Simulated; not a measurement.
**CsAu: levels along high-symmetry lines**

```
CELL_PARAMETERS angstrom
4.28285 0.00000 0.00000
0.00000 4.28285 0.00000
0.00000 0.00000 4.28285
ATOMIC_POSITIONS crystal
Cs 0.00000 0.00000 0.00000
Au 0.50000 0.50000 0.50000
```

Atom numbers follow the list: Cs1, Au2.

Structure from Materials Project entry mp-2667 (possibly hypothetical), not relaxed further.

Computed with DFT, LDA, all-electron LAPW, Dirac equation with spin-orbit coupling.

The runs use a Γ-centred 7×7×7 k mesh, Fermi–Dirac smearing of 0.02 eV, basis error target 1 meV/atom, no spin polarisation.

Points in fractions of the reciprocal vectors of this cell: Γ (0, 0, 0), X (0, 0.5, 0), M (0.5, 0.5, 0), R (0.5, 0.5, 0.5). The path joins them by straight lines in the order Γ–X–M–Γ–R–X–R–M; legs that retrace an earlier one aren't tabulated. Energies are in eV from the top of the valence band.

**Question.** Is there a gap, and where are the band edges?

**Answer.** 0.89 eV, indirect from R (0.5, 0.5, 0.5) to X (0, 0.5, 0).

**Question.** List the levels between -20 and 7 eV at the symmetry points.

**Answer.** 
Γ: -9.00 (×2), -7.29 (×4), -3.09 (×4), -3.01 (×2), -1.67 (×4), -1.41 (×2), 4.07 (×4), 5.46 (×2), 6.81 (×4)
X: -9.29 (×2), -7.81 (×2), -7.24 (×2), -3.04 (×2), -2.91 (×2), -1.59 (×2), -1.55 (×2), -1.38 (×2), -0.77 (×2), 0.89 (×2), 4.04 (×2), 4.27 (×2), 4.68 (×2)
M: -9.33 (×2), -7.96 (×2), -7.35 (×2), -3.13 (×2), -3.02 (×2), -2.00 (×2), -1.66 (×2), -1.35 (×2), -0.96 (×2), 3.29 (×2), 3.60 (×2), 4.46 (×2), 6.80 (×2), 6.84 (×2)
R: -9.42 (×2), -7.88 (×4), -2.83 (×4), -1.47 (×2), -1.23 (×4), 0.00 (×2), 1.23 (×2), 1.77 (×4)

The run behind this (2 atoms in its input) needed 68 s (wall time) on one thread (processor not recorded). The program was a development build.
